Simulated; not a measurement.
# CrBr2 (C2/m): band structure with PBEsol

Aim: the band structure of CrBr2 with PBEsol.

Program: an electronic-structure code. These are calculated values, not measurements. Logs are shortened: lines on timing, memory, paths and dates and some standing lists are left out, and cuts for length are marked.

## 1. The structure

It takes space group C2/m (No. 12, monoclinic). The conventional cell has a = 7.489 Å, b = 3.662 Å, c = 6.507 Å, α = 90.00°, β = 96.41°, γ = 90.00°. Br (site symmetry m) has 2 Cr at 2.55 Å as nearest neighbours. Around Cr (site symmetry 2/m) lie 4 Br at 2.55 Å.

The cell is a database's computed one.

## 2. Band structure, PBEsol, collinear spin, ferromagnetic start

File input.yaml:

```yaml
crystal:
  lattice:
    - [3.744669, -1.831055, 0.0]
    - [3.744669, 1.831055, 0.0]
    - [-0.726847, 0.0, 6.465946]
  atoms:
    - { symbol: Br, position: [0.354226, 0.354226, 0.766772] }
    - { symbol: Br, position: [0.645774, 0.645774, 0.233228] }
    - { symbol: Cr, position: [0.0, 0.0, 0.0], spin: 3.0 }
hamiltonian:
  xc: pbesol
  pseudopotentials: { kind: paw }
magnetization:
  spin_polarized: true
kpoints:
  mp_grid: { grid: [8, 8, 4] }
  band_path:
    path:
      - [[0.0, 0.0, 0.0], [0.5, 0.5, -1.0], [0.2559346213, 0.2559346213, -1.3555755693], [0.5, 0.5, -0.5], [0.6972530148, 0.3027469852, -0.5]]
      - [[0.3027469852, -0.3027469852, 0.5], [0.0, 0.0, 0.5], [0.7440653787, 0.7440653787, 0.3555755693]]
      - [[0.5, 0.5, -1.0], [0.6248424556, 0.3751575444, -1.0]]
      - [[0.3751575444, -0.3751575444, 0.0], [0.0, 0.0, 0.0], [0.5, 0.0, -0.5]]
      - [[0.5, 0.0, 0.0], [0.0, 0.0, 0.0]]
    npoints: 14
scf:
  occupations: { method: fermi_dirac, width: 0.05 }
  n_extra_bands: 7
output:
  forces: true
  stress: true
  eigenvalues: true
  fatbands: true
```

Potentials or basis: built-in PAW.

Command:

```bash
$ dft run input.yaml --threads 2 --pin off --max-ram 5632MiB --backend cpu --events-out ev --progress --plain --runs-dir out
```

What it wrote:

```text
Warning: RAYON_NUM_THREADS=2 ignored (pool sized by the plan → 2); use --threads N
scf.n_extra_bands = 7 over 14 filled bands (N_el = 28.0): the run solves 21 bands
Engine: dft, x86_64-unknown-linux-gnu
Pseudopotentials: kind: paw
Pseudopotential: Br, paw, valence charge 7, recommended cutoff 420 eV (normal), Br.paw
Pseudopotential: Cr, paw, valence charge 14, recommended cutoff 420 eV (normal), Cr.paw
Functional definition: PBEsol
  exchange = pbesol_x
  correlation = pbesol_c
Crystal: 3 atoms, lattice volume = 88.670 Å³
Basis set: ecut = 420 eV, 1723 PW (Γ), exchange–correlation on 60×60×90 points (8 copies of the dense FFT grid, shifted against one another)
Bands: 21, of which v1, the nominal top of the filled ones, is band 14 counted from 1 (13 counted from 0)
Symmetry: 4 space group operations
Space group: C2/m (ITA 12), of the structure as read, at distance tolerance 4.5e-5 Å
Magnetic group: BNS 12.58 (UNI 65), of the structure as read, at distance tolerance 4.5e-5 Å
k-points: 78 of 256
Non-local potential: Br, projectors of the file, l = 0: 2, l = 1: 2, l = 2: 2
Non-local potential: Cr, projectors of the file, l = 0: 3, l = 1: 2, l = 2: 3, l = 3: 1
PAW form: soft (Blöchl's): semilocal exchange-correlation on the pseudo side does not see the compensation charge
PAW frozen core: Br, regenerated for the run's functional, and the local potential with it (the file was generated under x = pbe(κ = 0.804, μ = 0.2195149727645171), c = pbe(β = 0.06672455060314922))
PAW frozen core: Cr, regenerated for the run's functional, and the local potential with it (the file was generated under x = pbe(κ = 0.804, μ = 0.2195149727645171), c = pbe(β = 0.06672455060314922))
PAW one-centre angular grid: Br, 110 points (default); XC on 64 Gauss nodes
PAW one-centre angular grid: Cr, 590 points (default); XC on 64 Gauss nodes
Initial density: superposition of atomic densities (chi_scale 0.1, normalization cell, long waves kept (reshape's long-wave potential 0.18 eV rms))
Starting moments: Σ|m| = 3 μB on 1 of 3 sites
Initial wavefunctions: pseudopotential atomic-orbital guess
Functional: x = pbesol(κ = 0.804, μ = 0.12345679012345678), c = pbesol(β = 0.046)
SCF iter   1: F=—  HF=-8825.421689 eV  |F-HF|=—  |Δ(HF+E_count)|=         —  Δρ=8.13e-2 (↑8.13e-2 ↓2.69e-2)  dr2=7.79e0  dr2_m=2.10e0  M=4.000 μB ∫|m|=4.289 μB  β_m=0.30  ethr=3.10e-3  ⟨swp⟩=6.2  Hψ=16458  notcnv=0
Mixer restart at iter 1: flushing history
preconditioner: auto → Resta (q_TF=auto, 2.251 Å⁻¹)  ε∞=4.6  [insulator: Δε(μ)=0.313 eV  Ē_g=9.345 eV  σ=0.050 eV  W_gap=0.91  n_scr=22 (ndim 8)  ℏωp=17.6 eV  f_vac=0.077  D(μ)=0.06/eV (n_scr^D=0)  ε∞_Penn≈4.6]
spin=Collinear: Resta preconditioning applied to the charge; magnetization (m = ρ↑ − ρ↓) channel mixes plain (no charge-response kernel on spin).
SCF iter   2: F=—  HF=-8823.958143 eV  |F-HF|=—  |Δ(HF+E_count)|=    1.46e0  Δρ=3.60e-2 (↑3.60e-2 ↓2.52e-2)  dr2=1.28e0  dr2_m=6.79e-1  M=4.000 μB ∫|m|=4.217 μB  β_m=0.41  ethr=3.10e-3  ⟨swp⟩=3.0  Hψ=8001  notcnv=0  defer=265
SCF iter   3: F=—  HF=-8823.647739 eV  |F-HF|=—  |Δ(HF+E_count)|=   3.10e-1  Δρ=1.44e-2 (↑1.44e-2 ↓1.28e-2)  dr2=1.44e-1  dr2_m=1.30e-1  M=4.000 μB ∫|m|=4.209 μB  β_m=0.55  ethr=3.10e-3  ⟨swp⟩=2.1  Hψ=5074  notcnv=0  defer=265
SCF iter   4: F=—  HF=-8823.688800 eV  |F-HF|=—  |Δ(HF+E_count)|=   4.11e-2  Δρ=2.56e-3 (↑2.56e-3 ↓2.28e-3)  dr2=2.53e-2  dr2_m=5.20e-4  M=4.000 μB ∫|m|=4.209 μB  β_m=0.71  ethr=5.15e-4  ⟨swp⟩=2.3  Hψ=5422  notcnv=0  defer=265
SCF iter   5: F=—  HF=-8823.696647 eV  |F-HF|=—  |Δ(HF+E_count)|=   7.85e-3  Δρ=4.63e-4 (↑4.63e-4 ↓4.19e-4)  dr2=8.13e-4  dr2_m=5.14e-5  M=4.000 μB ∫|m|=4.215 μB  β_m=0.85  ethr=9.05e-5  ⟨swp⟩=2.4  Hψ=5302  notcnv=0  defer=265
SCF iter   6: F=—  HF=-8823.697332 eV  |F-HF|=—  |Δ(HF+E_count)|=   6.85e-4  Δρ=3.15e-4 (↑3.15e-4 ↓2.14e-4)  dr2=3.26e-4  dr2_m=4.14e-6  M=4.000 μB ∫|m|=4.216 μB  β_m=0.93  ethr=2.90e-6  ⟨swp⟩=2.0  Hψ=5483  notcnv=0  defer=263
SCF iter   7: F=—  HF=-8823.697473 eV  |F-HF|=—  |Δ(HF+E_count)|=   1.41e-4  Δρ=7.60e-5 (↑7.60e-5 ↓3.78e-5)  dr2=1.49e-5  dr2_m=1.26e-6  M=4.000 μB ∫|m|=4.215 μB  β_m=0.96  ethr=1.16e-6  ⟨swp⟩=2.2  Hψ=4518  notcnv=0  defer=266
SCF iter   8: F=—  HF=-8823.697499 eV  |F-HF|=—  |Δ(HF+E_count)|=   2.64e-5  Δρ=4.70e-5 (↑4.70e-5 ↓1.74e-5)  dr2=3.92e-6  dr2_m=2.17e-7  M=4.000 μB ∫|m|=4.215 μB  β_m=0.98  ethr=5.30e-8  ⟨swp⟩=2.0  Hψ=4549  notcnv=0  defer=266
SCF iter   9: F=—  HF=-8823.697500 eV  |F-HF|=—  |Δ(HF+E_count)|=   1.36e-6  Δρ=3.60e-6 (↑3.60e-6 ↓3.60e-6)  dr2=4.15e-8  dr2_m=5.16e-9  M=4.000 μB ∫|m|=4.215 μB  β_m=0.99  ethr=1.40e-8  ⟨swp⟩=2.4  Hψ=4882  notcnv=0  defer=266
SCF iter  10: F=-8823.697501 eV  HF=-8823.697501 eV  |F-HF|=1.89e-8  |Δ(HF+E_count)|=   1.49e-7  Δρ=1.65e-6 (↑1.65e-6 ↓1.23e-6)  dr2=1.06e-8  dr2_m=7.98e-11  M=4.000 μB ∫|m|=4.215 μB  ethr=1.48e-10  ⟨swp⟩=6.5  Hψ=15545  notcnv=0
SCF 1 converged in 10 iterations: F = -8823.697501 eV  dr2 = 1.06e-8
NSCF: frozen V_eff on 145 k-points
SCF converged after 10 iterations
Magnetization: 4.0000 μB (16.0000 up, 12.0000 down)
Absolute magnetization: 4.2110 μB (∫|ρ↑−ρ↓|, with the PAW one-centre terms)
Spin contamination: 0.0388 ħ² per cell (⟨S²⟩ above its minimum at these occupations)
Per-site moments (μB) at R_I (Å): [(-0.02073479433447391, 1.0498472339457958), (-0.02073479433447408, 1.049847233945796), (3.501055348126809, 1.0498472339457958)]
Free energy (F): -8823.697501 eV
Harris-Foulkes:  -8823.697501 eV  (|F-HF|=1.89e-8)
Internal energy: -8823.696912 eV  (E = F + TS)
E sigma→0 (E₀):  -8823.697206 eV
Entropy (-TS):   -0.000589 eV (-0.196 meV/atom)
Fermi energy:    4.804500 eV
--- Per-component energies (eV) ---
  E_band       = -375.239267
  E_kinetic    = 606.250209
  E_local      = -3158.269031  (includes V_loc(G=0)·N_el)
  E_nonlocal   = 228.523444
  E_hartree    = 1299.004104
  E_xc         = -657.802850
  E_vxc        = -380.107309  (∫ρ·V_xc dr)
  E_paw        = -5578.411354  (= ΣΔE_a)
  E_vpaw       = -269.648991  (= ΣTr[D̂ρ^β])
  E_aug_tail   = 0.000341  (compensation charges beyond the density's cutoff)
  E_ewald      = -1563.336315
  E_core_change = 0.344540  (= ΣΔE_core)
  E_smearing   = -0.000589  (= −TS)
  E_closure    = 0.000000  (closes the sum)
  Σ components = -8823.697501   (vs F -8823.697501, Δ=0.00e0)
--- Forces (eV/Å), atoms counted from 1 ---
  atom   1  Br     0.11442272     0.00000000     0.37847379
  atom   2  Br    -0.11442272     0.00000000    -0.37847379
  atom   3  Cr     0.00000000     0.00000000     0.00000000
  max |Σ_I F_I| component: 5.55e-17 eV/Å
--- Stress (GPa, compression-positive) ---
       -1.852765       0.000000      -0.638665
        0.000000      -3.135657       0.000000
       -0.638665       0.000000      -2.102636
  P = ⅓ Tr σ = -2.3637 GPa (-23.637 kbar)
--- Band table (eV; the first three rows and the last of 156) ---
  k-point 0 ↑: bands = ["-67.7837", "-39.3977", "-39.3955", "-39.0570", "-11.3042", "-10.7139", "-0.9398", "0.7012", "0.8724", "2.1815", "2.1826", "2.2662", "3.0716", "3.5201", "3.6358", "4.4588", "5.5494", "7.0424", "8.2088", "10.9447", "12.8949"]
  k-point 1 ↑: bands = ["-67.7837", "-39.3977", "-39.3955", "-39.0570", "-11.2656", "-10.7622", "-0.7226", "0.7142", "0.8870", "1.7705", "2.1507", "2.1543", "3.1075", "3.5195", "3.6411", "4.4984", "5.5892", "7.5982", "8.2799", "10.8432", "12.4014"]
  k-point 2 ↑: bands = ["-67.7837", "-39.3977", "-39.3955", "-39.0570", "-11.2180", "-10.8194", "-0.4258", "0.7275", "0.9084", "1.2527", "2.1199", "2.1221", "3.1220", "3.5189", "3.6447", "4.5306", "5.6291", "8.2364", "8.3810", "10.5713", "11.9617"]
  k-point 77 ↓: bands = ["-64.0998", "-35.9715", "-35.9660", "-34.9822", "-10.9526", "-10.7186", "-0.6962", "-0.0407", "1.2446", "1.4678", "1.8390", "1.8921", "5.9771", "7.1399", "7.4018", "7.4570", "7.7986", "9.1458", "9.3975", "11.2459", "13.0421"]
```

It took 15 s on 2 threads of AMD EPYC 7R43 (Zen 3), shared host; peak memory 0.57 GiB.

Results:

* Free energy: -8823.6975 eV
* Pressure: -2.4 GPa
* Largest force: 0.395 eV/Å
* Band gap on the k mesh: 0.40 eV, indirect (least direct gap 0.61 eV)
* Band gap along the path: 0.41 eV, indirect (least direct gap 0.63 eV)
* Net moment: 4.00 μB per cell
* Absolute moment: 4.21 μB per cell
* Site moments: Br -0.02; Cr +3.50 μB

Forces on the atoms (eV/Å):
```
Br   0.114  0.000  0.378
Br  -0.114  0.000 -0.378
Cr   0.000  0.000  0.000
```

Levels at the corners of the path, in eV from the valence-band top:
Spin up:
| point | band 12 | band 13 | band 14 | band 15 | band 16 | band 17 | band 18 | band 19 | band 20 | band 21 |
| --- | --- | --- | --- | --- | --- | --- | --- | --- | --- | --- |
| Γ | -2.32 | -1.52 | -1.07 | -0.95 | -0.13 | 0.96 | 2.45 | 3.62 | 6.35 | 8.30 |
| Y | -2.91 | -1.52 | -0.87 | -0.70 | -0.05 | 1.02 | 4.70 | 4.98 | 6.61 | 6.66 |
| F | -2.59 | -1.55 | -0.94 | -0.51 | -0.41 | 0.92 | 3.87 | 5.23 | 5.55 | 6.76 |
| L | -2.74 | -1.58 | -0.88 | -0.68 | 0.00 | 0.90 | 3.89 | 4.14 | 6.15 | 7.73 |
| I | -3.03 | -1.09 | -1.01 | -0.71 | -0.21 | 0.97 | 4.63 | 4.94 | 6.44 | 6.95 |
| I1 | -3.03 | -1.09 | -1.01 | -0.71 | -0.21 | 0.97 | 4.63 | 4.94 | 6.44 | 6.95 |
| Z | -2.47 | -1.47 | -1.07 | -0.95 | -0.06 | 1.04 | 3.65 | 3.79 | 5.98 | 7.37 |
| F1 | -2.59 | -1.55 | -0.94 | -0.51 | -0.41 | 0.92 | 3.87 | 5.23 | 5.55 | 6.76 |
| Y | -2.91 | -1.52 | -0.87 | -0.70 | -0.05 | 1.02 | 4.70 | 4.98 | 6.61 | 6.66 |
| X1 | -3.35 | -1.01 | -0.85 | -0.77 | -0.19 | 0.44 | 4.79 | 5.61 | 6.70 | 7.77 |
| X | -3.35 | -1.01 | -0.85 | -0.77 | -0.19 | 0.44 | 4.79 | 5.61 | 6.70 | 7.77 |
| Γ | -2.32 | -1.52 | -1.07 | -0.95 | -0.13 | 0.96 | 2.45 | 3.62 | 6.35 | 8.30 |
| N | -2.83 | -1.20 | -1.06 | -0.84 | -0.09 | 0.97 | 3.83 | 4.00 | 6.56 | 7.01 |
| M | -3.08 | -1.21 | -1.06 | -0.83 | -0.02 | 0.94 | 3.98 | 4.07 | 6.05 | 6.86 |
| Γ | -2.32 | -1.52 | -1.07 | -0.95 | -0.13 | 0.96 | 2.45 | 3.62 | 6.35 | 8.30 |
Spin down:
```tsv
point	band 10	band 11	band 12	band 13	band 14	band 15
Γ	-2.38	-2.38	-2.30	1.61	1.95	2.32
Y	-3.41	-3.27	-2.86	1.41	2.62	2.85
F	-3.13	-2.58	-2.56	1.48	2.56	2.64
L	-3.12	-2.75	-2.70	1.39	2.55	2.81
I	-3.72	-3.18	-2.74	2.27	2.47	2.48
I1	-3.72	-3.18	-2.74	2.27	2.47	2.48
Z	-3.16	-2.45	-2.42	1.63	2.16	2.32
F1	-3.13	-2.58	-2.56	1.48	2.56	2.64
Y	-3.41	-3.27	-2.86	1.41	2.62	2.85
X1	-3.79	-3.25	-3.22	2.19	2.30	2.57
X	-3.79	-3.25	-3.22	2.19	2.30	2.57
Γ	-2.38	-2.38	-2.30	1.61	1.95	2.32
N	-3.29	-3.24	-2.73	1.86	2.53	2.59
M	-3.27	-3.09	-2.97	1.79	2.53	2.57
Γ	-2.38	-2.38	-2.30	1.61	1.95	2.32
```

Caveat: this functional lacks dispersion, which binds the layers, so the pressure and a relaxed spacing across them are unreliable; the PAW data sets come from PBE, with cores solved anew for the run's functional, which leaves a small shift of forces and pressure.
